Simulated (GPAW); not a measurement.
The system is InCo3N.

```
In Co N
1.0
     3.82710    0.00000    0.00000
     0.00000    3.82710    0.00000
     0.00000    0.00000    3.82710
In Co N
1 3 1
Direct
  0.00000 0.00000 0.00000
  0.00000 0.50000 0.50000
  0.50000 0.00000 0.50000
  0.50000 0.50000 0.00000
  0.50000 0.50000 0.50000
```

The cell comes from a database or a generator and needn't be the stable form of this composition.

Base run:

```yaml
Program: GPAW 26.7.0
Functional: PBEsol
Potentials_or_basis: PAW data sets generated in the run's folder for this functional
Cutoff: 800 eV
Basis: pw
k_mesh: 5 × 5 × 5
Occupations: fermi-dirac, width 0.05 eV
Spin: collinear spin, ferromagnetic start
Starting_moments: "[0.0, 2.0, 2.0, 2.0, 0.0] μB"
```

Its results: pressure -5.2 GPa; net moment 2.61 μB per cell; site moments In -0.03; Co +0.87; N +0.05 μB.

After a change of settings the same cell gave: pressure 8.1 GPa; net moment 2.87 μB per cell; site moments In -0.03; Co +0.96; N +0.06 μB. Which change was it?
A. functional from PBEsol to LDA; potentials or basis from PAW data sets generated in the run's folder for this functional to the program's PAW data sets (release 1.2.1) made for this functional
B. functional from PBEsol to revPBE; potentials or basis from PAW data sets generated in the run's folder for this functional to the program's PAW data sets (release 1.2.1) made for this functional
C. functional from PBEsol to BLYP
D. functional from PBEsol to r2SCAN; potentials or basis from PAW data sets generated in the run's folder for this functional to GPAW PAW data sets (gpaw-data 1.2.1)

B.

Runs at the PBE level aren't shown here.

Cost: 7 timed runs behind this (inputs of 5 atoms) needed 23 s to 8.6 min of wall time each (median 3.7 min), on one thread of Arm Neoverse V2. For example: PBEsol single point, 23 s; PBEsol band structure, 3.7 min; revPBE band structure, 3.7 min; LDA band structure, 4 min; BLYP band structure, 4.4 min; r2SCAN band structure, 8.6 min. The times give a sense of scale, and aren't a controlled comparison. The hosts were shared, so the times are rough.
